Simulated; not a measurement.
## YC2 under changes of volume

One of the cells (13.945 Å³/atom); the others are scaled copies at fixed shape and fractional positions:

```xyz
3
Lattice="-1.8385 1.8385 3.0941 1.8385 -1.8385 3.0941 1.8385 1.8385 -3.0941" Properties=species:S:1:pos:R:3 pbc="T T T"
Y     0.0000    0.0000    0.0000
C     0.0000    0.0000    3.7432
C     0.0000    0.0000    2.4450
```

| Quantity | Value |
| --- | --- |
| Program | unnamed code |
| Functional | PBEsol |
| Potentials or basis | built-in PAW |
| Cutoff | 420 eV (not typed: the program's choice for these potentials) |
| k mesh | 10 × 10 × 10 |
| Occupations | fermi-dirac, width 0.05 eV |
| Spin | no spin polarisation |

```tsv
volume (Å³/atom)	energy over the lowest point (meV/atom)	pressure (GPa)	largest force (eV/Å)
13.108	9.44	6.3	1.567
13.387	1.69	2.7	1.065
13.666	0.00	-0.6	0.594
13.945	3.71	-3.6	0.152
14.224	12.34	-6.2	0.264
14.503	25.38	-8.7	0.655
14.782	?	?	?
```

Problem. What does the run at 14.782 Å³/atom give?

Solution. Energy over the lowest point 42.44 meV/atom; pressure -10.8 GPa; largest force 1.022 eV/Å.

Worked out: A Birch-Murnaghan fit of order 3 (a polynomial in V^(-2/3)) to the other rows has its minimum at 13.61 Å³/atom with B0 = V·E''(V) = 155 GPa and B' = 4.1 at fixed shape and positions, which overstates the stiffness. It gives 42.40 meV/atom at 14.782 Å³/atom, against the run's 42.44, and -dE/dV = -10.8 GPa, against -10.8.

Energies are extrapolated to zero smearing.

Caveats: the PAW data sets come from PBE, with cores solved anew for the run's functional, which leaves a small shift of forces and pressure; forces of over 1 eV/Å show positions far from the minimum, so gaps and moduli don't describe the material at rest (some runs).

Timing: 7 timed runs behind this (PBEsol single point; inputs of 3 atoms) took 1.2 to 1.5 s of wall time each (median 1.2 s), on 2 threads of Intel Xeon Platinum 8488C (Sapphire Rapids). Launch command: `dft run input.yaml --threads 2 --pin off --max-ram 5632MiB --backend cpu --events-out ev --progress --plain --runs-dir out`. The hosts were shared, and the program was a development build.
